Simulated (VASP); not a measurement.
# Fe2O3 (Hematite) (R-3c) in VASP: single point with PBE

Aim: the single point of Fe2O3 (Hematite) with PBE.

Everything below comes from runs of VASP 6.6.1. Logs are shortened: lines on timing, memory, paths and dates and some standing lists are left out, and cuts for length are marked.

## 1. The structure

Symmetry: R-3c, No. 167, trigonal system. Conventional cell: a = 5.038 Å, b = 5.038 Å, c = 13.772 Å, α = 90.00°, β = 90.00°, γ = 120.00°. Fe (site symmetry 3) is surrounded by 6 O at 1.95 to 2.12 Å. Around O (site symmetry 2) lie 4 Fe at 1.95 to 2.12 Å.

## 2. Single point, PBE, collinear spin, ferromagnetic start

Contents of INCAR:

```
  PREC = Accurate
  ENCUT = 520
  EDIFF = 1E-6
  ISMEAR = 0
  SIGMA = 0.014
  LREAL = False
  LASPH = True
  NELM = 120
  ALGO = Normal
  ISIF = 2
  LWAVE = False
  LCHARG = False
  ISPIN = 2
  MAGMOM = 3 3 3 3 0 0 0 0 0 0
  LORBIT = 11
  LMAXMIX = 4
  GGA = PE
```

Contents of KPOINTS:

```
Automatic mesh
0
Gamma
  7 7 7
```

Contents of POSCAR:

```
Fe2O3
1.0
    2.5190000000      1.4543453281      4.5906666667
   -2.5190000000      1.4543453281      4.5906666667
    0.0000000000     -2.9086906562      4.5906666667
Fe O
4 6
Direct
    0.3553000000      0.3553000000      0.3553000000
    0.1447000000      0.1447000000      0.1447000000
    0.6447000000      0.6447000000      0.6447000000
    0.8553000000      0.8553000000      0.8553000000
    0.5559000000      0.2500000000      0.9441000000
    0.2500000000      0.9441000000      0.5559000000
    0.9441000000      0.5559000000      0.2500000000
    0.4441000000      0.7500000000      0.0559000000
    0.7500000000      0.0559000000      0.4441000000
    0.0559000000      0.4441000000      0.7500000000
```

Potentials or basis: VASP PAW PBE potentials, release 64 (Fe, O).

The run is started by

```bash
> cat potpaw_PBE.64/Fe/POTCAR potpaw_PBE.64/O/POTCAR > POTCAR
> mpirun -np 1 vasp_std > vasp.out
```

OUTCAR:

```text
PREC = Accurate
   ENCUT = 520
   EDIFF = 1E-6
   ISMEAR = 0
   LREAL = False
   LASPH = True
   NELM = 120
   ISIF = 2
   ISPIN = 2
   LORBIT = 11
   GGA = PE

 ion  position               nearest neighbor table
   1  0.355  0.355  0.355-   9 1.95  10 1.95   8 1.95   7 2.12   5 2.12   6 2.12   2 2.90   3 2.97
                             3 2.97   3 2.97
   2  0.145  0.145  0.145-   8 1.95  10 1.95   9 1.95   7 2.12   5 2.12   6 2.12   1 2.90   4 2.97
                             4 2.97   4 2.97
   3  0.645  0.645  0.645-   6 1.95   7 1.95   5 1.95  10 2.12   9 2.12   8 2.12   4 2.90   1 2.97
                             1 2.97   1 2.97
   4  0.855  0.855  0.855-   5 1.95   7 1.95   6 1.95  10 2.12   9 2.12   8 2.12   3 2.90   2 2.97
                             2 2.97   2 2.97
   5  0.556  0.250  0.944-   4 1.95   3 1.95   1 2.12   2 2.12
   6  0.250  0.944  0.556-   3 1.95   4 1.95   1 2.12   2 2.12
   7  0.944  0.556  0.250-   3 1.95   4 1.95   1 2.12   2 2.12
   8  0.444  0.750  0.056-   2 1.95   1 1.95   3 2.12   4 2.12
   9  0.750  0.056  0.444-   1 1.95   2 1.95   3 2.12   4 2.12
  10  0.056  0.444  0.750-   1 1.95   2 1.95   3 2.12   4 2.12

  LATTYP: Found a trigonal (rhomboedric) cell.
 ALAT       =     5.4345838643
 COS(alpha) =     0.5703114900

  Lattice vectors:

 A1 = (   2.5190000000,   1.4543453281,   4.5906666667)
 A2 = (  -2.5190000000,   1.4543453281,   4.5906666667)
 A3 = (   0.0000000000,  -2.9086906562,   4.5906666667)

Analysis of symmetry for initial positions (statically):
=====================================================================
 Subroutine PRICEL returns:
 Original cell was already a primitive cell.

 Routine SETGRP: Setting up the symmetry group for a
 trigonal (rhombohedral) supercell.

 Subroutine GETGRP returns: Found 12 space group operations
 (whereof  6 operations were pure point group operations)
 out of a pool of 12 trial point group operations.

The static configuration has the point symmetry S_6 .
 The point group associated with its full space group is D_3d.

Analysis of symmetry for dynamics (positions and initial velocities):
=====================================================================
 Subroutine PRICEL returns:
 Original cell was already a primitive cell.

 Routine SETGRP: Setting up the symmetry group for a
 trigonal (rhombohedral) supercell.

 Subroutine GETGRP returns: Found 12 space group operations
 (whereof  6 operations were pure point group operations)
 out of a pool of 12 trial point group operations.

The dynamic configuration has the point symmetry S_6 .
 The point group associated with its full space group is D_3d.
[... 175 lines left out ...]
  free energy    TOTEN  =       -73.57860642 eV

  energy without entropy =      -73.57715012  energy(sigma->0) =      -73.57787827

 E-fermi :   4.3335     XC(G=0): -11.6264

 val. band max:        4.3331673977   @ k =   0.1429   0.1429   0.1429
 cond. band min:       4.3343585939   @ k =   0.1429   0.0000  -0.0000
 fundamental gap:      0.0011911963
 Fermi energy:         4.3335480573

 spin component 1

 k-point     1 :       0.0000    0.0000    0.0000
  band No.  band energies     occupation
      1     -15.7384      1.00000
      2     -14.2441      1.00000
      3     -14.1630      1.00000
      4     -14.1630      1.00000
      5     -14.1384      1.00000
      6     -14.1384      1.00000
[... 1165 lines left out ...]
     45      10.1392      0.00000
     46      12.5007      0.00000

 [... further k-points ...]

 spin component 2

 k-point     1 :       0.0000    0.0000    0.0000
  band No.  band energies     occupation
      1     -15.4411      1.00000
      2     -13.9514      1.00000
      3     -13.8436      1.00000
      4     -13.8436      1.00000
      5     -13.8363      1.00000
      6     -13.8363      1.00000
[... 1165 lines left out ...]
     45      10.7498      0.00000
     46      13.0695      0.00000

 [... further k-points ...]
[... 5 lines left out ...]
  --------------------------------------------------------------------------------------
  -------------------------------------------------------------------------------------
  Total       -2.8319096     -2.8319096     -2.9153124      0.0000000      0.0000000      0.0000000
  in kB      -44.9642394    -44.9642394    -46.2884848      0.0000000      0.0000000      0.0000000
  external PRESSURE =     -45.4056545 kB  Pullay stress =       0.0000000 kB

 VOLUME and BASIS-vectors are now :
 -----------------------------------------------------------------------------
  energy-cutoff  :      520.00
  volume of cell :      100.91
      direct lattice vectors                 reciprocal lattice vectors
     2.519000000  1.454345328  4.590666667     0.198491465  0.114599101  0.072611095
    -2.519000000  1.454345328  4.590666667    -0.198491465  0.114599101  0.072611095
     0.000000000 -2.908690656  4.590666667     0.000000000 -0.229198201  0.072611095

 POSITION                                       TOTAL-FORCE (eV/Angst)
 -----------------------------------------------------------------------------------
      0.00000      0.00000      4.89319        -0.000000      0.000000     -0.904601
      0.00000      0.00000      1.99281        -0.000000      0.000000      0.904601
      0.00000      0.00000      8.87881        -0.000000      0.000000      0.904601
      0.00000      0.00000     11.77919        -0.000000      0.000000     -0.904601
      0.77056     -1.57404      8.03367         0.062942      0.109018     -0.000000
     -1.74844      0.11969      8.03367         0.062942     -0.109018     -0.000000
      0.97788      1.45435      8.03367        -0.125883     -0.000000     -0.000000
     -0.77056      1.57404      5.73833        -0.062942     -0.109018     -0.000000
      1.74844     -0.11969      5.73833        -0.062942      0.109018     -0.000000
     -0.97788     -1.45435      5.73833         0.125883     -0.000000      0.000000
 -----------------------------------------------------------------------------------
    total drift:                               -0.000000      0.000000     -0.000000

  FREE ENERGIE OF THE ION-ELECTRON SYSTEM (eV)
  ---------------------------------------------------
  free  energy   TOTEN  =       -73.5786064211 eV

  energy  without entropy=      -73.5771501226  energy(sigma->0) =      -73.57787827

 total charge

# of ion       s       p       d       tot
------------------------------------------
    1        0.361   0.512   6.010   6.883
    2        0.361   0.512   6.010   6.883
    3        0.361   0.512   6.010   6.883
    4        0.361   0.512   6.010   6.883
    5        1.572   3.403   0.000   4.975
    6        1.572   3.403   0.000   4.975
    7        1.572   3.403   0.000   4.975
    8        1.572   3.403   0.000   4.975
    9        1.572   3.403   0.000   4.975
   10        1.572   3.403   0.000   4.975
--------------------------------------------------
tot         10.879  22.464  24.041  57.384

 magnetization (x)

# of ion       s       p       d       tot
------------------------------------------
    1        0.025   0.035   3.045   3.105
    2        0.025   0.035   3.045   3.105
    3        0.025   0.035   3.045   3.105
    4        0.025   0.035   3.045   3.105
    5        0.020   0.125   0.000   0.146
    6        0.020   0.125   0.000   0.146
    7        0.020   0.125   0.000   0.146
    8        0.020   0.125   0.000   0.146
    9        0.020   0.125   0.000   0.146
   10        0.020   0.125   0.000   0.146
--------------------------------------------------
tot          0.220   0.894  12.179  13.293
```

OSZICAR:

```text
N       E                     dE             d eps       ncg     rms          rms(c)
DAV:   1     0.816855491039E+03    0.81686E+03   -0.31455E+04  8096   0.175E+03
DAV:   2     0.536575601226E+02   -0.76320E+03   -0.70265E+03  8480   0.449E+02
[... 11 lines left out ...]
DAV:  14    -0.735782126856E+02   -0.38611E-03   -0.26428E-03 10936   0.860E-01    0.262E-01
DAV:  15    -0.735787056648E+02   -0.49298E-03   -0.11914E-03 12324   0.257E-01    0.210E-01
DAV:  16    -0.735786927848E+02    0.12880E-04   -0.31064E-04 12206   0.215E-01    0.165E-01
DAV:  17    -0.735786066608E+02    0.86124E-04   -0.40288E-04 12868   0.253E-01    0.278E-02
DAV:  18    -0.735786064836E+02    0.17720E-06   -0.55871E-05 10874   0.572E-02    0.133E-02
DAV:  19    -0.735786064211E+02    0.62530E-07   -0.14575E-06  5096   0.131E-02
   1 F= -.73578606E+02 E0= -.73577878E+02  d E =-.145630E-02  mag=    13.6862
```

It took 4.8 min on 1 thread of Intel Xeon Platinum 8559C (Emerald Rapids), shared host; peak memory 0.46 GiB.

What came out:

```yaml
Free_energy: -73.5786 eV
Pressure: -4.5 GPa
Largest_force: 0.905 eV/Å
Band_gap_on_the_k_mesh: none (metal or under the smearing width)
Net_moment: 13.69 μB per cell
Site_moments: Fe +3.10; O +0.15 μB
Valence_electrons_inside_the_program's_atomic_spheres: Fe 6.88; O 4.97
```

Forces on the atoms (eV/Å):
```
Fe   0.000  0.000 -0.905
Fe   0.000  0.000  0.905
Fe   0.000  0.000  0.905
Fe   0.000  0.000 -0.905
O    0.063  0.109  0.000
O    0.063 -0.109  0.000
O   -0.126  0.000  0.000
O   -0.063 -0.109  0.000
O   -0.063  0.109  0.000
O    0.126  0.000  0.000
```

Levels at points of the mesh, in eV from the Fermi level:
Spin up:
```tsv
k point	band 37	band 38	band 39	band 40	band 41	band 42	band 43	band 44	band 45	band 46
(0.00, 0.00, 0.00)	-1.06	-1.06	-0.65	-0.65	0.23	0.23	0.78	0.78	3.87	7.88
```
Spin down:
| k point | band 25 | band 26 | band 27 | band 28 | band 29 | band 30 |
| --- | --- | --- | --- | --- | --- | --- |
| (0.00, 0.00, 0.00) | -0.26 | -0.26 | -0.18 | 0.03 | 0.03 | 0.06 |

Caveat: semilocal functionals often make such compounds metallic where correlation or magnetic order opens a gap, which also shifts bond lengths; only a ferromagnetic start was run, and an antiferromagnetic order may lie lower in energy. With open d or f shells a metallic result of PBE can be an artefact of self-interaction; +U or a hybrid may open a gap.
